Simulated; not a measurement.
**Computed properties of Al2O3 (Cmc2_1)**

All numbers come from a plane-wave code. No spin polarisation and no zero-point or thermal motion.

Al2O3 (Cmc2_1) from a database of computed structures, relaxed with r2SCAN. It is orthorhombic, Cmc2_1 (No. 36); conventional cell a = 9.669 Å, b = 5.510 Å, c = 4.929 Å, 13.13 Å³ an atom. Al has 4 O at 1.68–1.80 Å; O has 2 Al at 1.68 Å; O has 3 Al at 1.79–1.80 Å.

```xyz
10
Lattice="4.8347 -2.7548 0.0000 4.8347 2.7548 0.0000 0.0000 0.0000 4.9292" Properties=species:S:1:pos:R:3 pbc="T T T"
Al    8.0444   -0.8856    4.5925
Al    1.6250   -0.8856    4.5925
Al    8.0444    0.8856    2.1279
Al    1.6250    0.8856    2.1279
O     4.8347   -1.5466    2.4115
O     7.5319   -0.6603    2.8961
O     2.1375   -0.6603    2.8961
O     7.5319    0.6603    0.4316
O     2.1375    0.6603    0.4316
O     4.8347    1.5466    4.8761
```

Gaps on the r2SCAN cell, each the least over its mesh and the special points:
```
 level  k mesh  gap (eV)      kind                       edges  least direct gap (eV)       rough cost
r2SCAN   6×6×6      4.97  indirect  (-0.083, 0.083, 0.146) → Γ                   4.97  50 core-seconds
 HSE06   6×6×6      6.06  indirect  (-0.083, 0.083, 0.146) → Γ                   6.07  20 core-minutes
  PBE0   6×6×6      6.82  indirect  (-0.083, 0.083, 0.146) → Γ                   6.82  19 core-minutes
```
Wave cutoffs: 420 eV, 500 eV (r2SCAN).
Points off the special ones are mesh points or PBE's searched band edges, reused at the other levels. PBE's own run along the path (4.35 eV) came before the search for the edges and missed one, so it isn't listed.
Costs come from shared machines and give only the order. The runs had 4 threads of Arm Neoverse V1, with other jobs on the host.

HSE06 gives an indirect gap of 6.06 eV, from k = (-0.083, 0.083, 0.146) to Γ; the least direct gap is 6.07 eV at Γ. Least and direct gap differ so little that the kind isn't settled.

Direct and least gap lie within 0.04 eV at some levels, so the kind of gap isn't settled.

On the PBEsol cell (a = 9.705 Å, b = 5.531 Å, c = 4.941 Å), with PBEsol: The zone-centre optical frequencies run from 153 to 1025 cm⁻¹, none imaginary (the rest of the zone wasn't tested). With the long-range field the highest mode reaches 1135 cm⁻¹. The clamped-ion dielectric constant comes out as 2.58, 2.55 and 2.64 along x, y and z. With the ions relaxed, ε⁰ is 4.3, 6.1 and 6.4 along x, y and z. Born charges, averaged over directions: Al +2.61, O -1.78 to -1.66 e.

Coordinates of k points refer to the reciprocal vectors of the primitive cell of the runs.
